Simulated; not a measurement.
Space group Pm-3m (No. 221). a = 3.851 Å, b = 3.851 Å, c = 3.851 Å, α = 90.00°, β = 90.00°, γ = 90.00°
```tsv
atom	site	symmetry	x	y	z
Nb	1a	m-3m	0.0000	0.0000	0.0000
Ru	3c	4/mm.m	0.0000	0.5000	0.5000
```

Equation of state of this NbRu$_{3}$ structure (not necessarily the ground state), with shape and atoms relaxed at each volume where symmetry leaves them free. It has no gap at any of these volumes. These are results of an electronic-structure code, DFT PBEsol, scalar-relativistic, plane waves, PAW, not measurements.

Cutoff 420 eV; k points 12×12×12 on the computed 4-atom cell (Γ-centred); Gaussian smearing, width 0.10 eV; no spin polarisation.

| V (Å³/atom) | E − E(largest V) (meV/atom) | P (GPa) |
| --- | --- | --- |
| 13.422 | 10.01 | 20.97 |
| 13.851 | -30.34 | 9.63 |
| 14.279 | -42.73 | 0.00 |
| 14.708 | -31.41 | -8.15 |
| 15.136 | 0.00 | -15.06 |

Problem. Fit a third-order Birch–Murnaghan equation to E(V).

Solution. V0 = 14.28 Å³/atom, B0 = 295 GPa, B0' = 4.5.

Wall time of the runs with 4 atoms in the input, where recorded: PBEsol single point (4 runs), 7 to 11 s each; PBEsol cell relaxation, 43 s. They ran on one thread of Arm Neoverse V2. Each time covers all that its run computed. The hosts were shared, so the times are rough. The program was a development build.
